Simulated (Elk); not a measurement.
AgI: a sweep of one setting

```yaml
crystal:
  lattice:
    - [0.00000, 3.28210, 3.28210]
    - [3.28210, 0.00000, 3.28210]
    - [3.28210, 3.28210, 0.00000]
  atoms:
    - { symbol: Ag, position: [0.00000, 0.00000, 0.00000] }
    - { symbol: I, position: [0.25000, 0.25000, 0.25000] }
```

Atom numbers follow the list: Ag1, I2.

Structure from Materials Project entry mp-22925 (possibly hypothetical), not relaxed further.

No spin–orbit coupling, which matters for the heavy atoms here.

Sphere radii of the base run: Ag 2.47, I 2.47 bohr.

The calculation used DFT, PBE, all-electron APW+lo, Dirac cores, scalar-relativistic bands (Elk 11.2.3 with local patches).

The runs use a Γ-centred 7×7×7 k mesh, Fermi–Dirac smearing of 0.0136 eV, R·Kmax = 8 on the mean sphere radius, lmax = 10, no spin polarisation; no run of a second program bears this one out, and levels, gaps and moments can depend on Elk's basis and start. One setting is then changed at a time.

```json
{"lmaxo": "7 (base)", "free energy less the base's (meV/atom)": "0.0", "gap on the mesh (eV)": "1.331", "Ag1 1s below the valence-band top (eV)": "25311.68", "charge in the sphere of Ag1 (e)": "45.612", "loops": "17", "basis size at Γ": "316"}
{"lmaxo": "3", "free energy less the base's (meV/atom)": "17.6", "gap on the mesh (eV)": "1.341", "Ag1 1s below the valence-band top (eV)": "25311.69", "charge in the sphere of Ag1 (e)": "45.607", "loops": "17", "basis size at Γ": "316"}
{"lmaxo": "4", "free energy less the base's (meV/atom)": "?", "gap on the mesh (eV)": "1.335", "Ag1 1s below the valence-band top (eV)": "25311.68", "charge in the sphere of Ag1 (e)": "45.611", "loops": "17", "basis size at Γ": "316"}
{"lmaxo": "5", "free energy less the base's (meV/atom)": "?", "gap on the mesh (eV)": "1.333", "Ag1 1s below the valence-band top (eV)": "25311.68", "charge in the sphere of Ag1 (e)": "45.612", "loops": "17", "basis size at Γ": "316"}
```

**Question.** What belongs in the row "5", column "free energy less the base's (meV/atom)"?

**Answer.** 1.7.

**Question.** What belongs in the row "4", column "free energy less the base's (meV/atom)"?

**Answer.** 4.1.

Run times: 4 timed runs behind this (inputs of 2 atoms) took 41 s to 3 min of wall time each, on one thread of Arm Neoverse N1 (where recorded). Launch command of the longest: `OMP_NUM_THREADS=1 elk`. Some hosts were shared with other jobs.
